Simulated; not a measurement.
# Mo–As: is Mo5As4 on the hull?

Level of theory: DFT PBE, scalar-relativistic, plane waves, PAW. Settings: cutoff 420 eV, Γ-centred meshes spaced at most about 0.3 Å⁻¹, and about 0.25 Å⁻¹ or finer for metals (2π included), Gaussian smearing. No spin polarisation.

Formation energies are uncorrected and refer to the elements' standard structures at the same level.

These are static total energies at zero pressure. The reference form of As is held partly by dispersion forces, which this level lacks.

The table holds the lowest structure computed at each composition within 0.1 eV/atom of the hull, and the phase in question; other known phases may be missing.

```
 phase     form             source   x(As)  ΔE_f (eV/atom)
    Mo  element                  -  0.0000           0.000
Mo5As4     I4/m  Materials Project  0.4444               ?
Mo2As3     C2/m  Materials Project  0.6000          -0.269
 MoAs2     C2/m                COD  0.6667          -0.249
    As  element                  -  1.0000          -0.001
```

The lowest database cell of As (-0.001) lies slightly below the reference, hence the non-zero entry.

Question: Below what formation energy would Mo5As4 be stable against the other rows?

Answer: The lowest mixture at x = 0.4444 joins Mo (x = 0.0000) and Mo2As3 (x = 0.6000). The lever rule gives a share t = (0.4444 − 0.0000)/(0.6000 − 0.0000) = 0.741 of the atoms in Mo2As3, so the tie line stands at 0.000 + 0.741 × (-0.269 − (0.000)) = -0.199 eV/atom.

Question: What does the calculation give, and what follows?

Answer: The cell (I4/m; a = 9.672 Å, c = 3.292 Å) has -0.283 eV/atom, 84 meV/atom below the line. So it is stable against the phases computed.
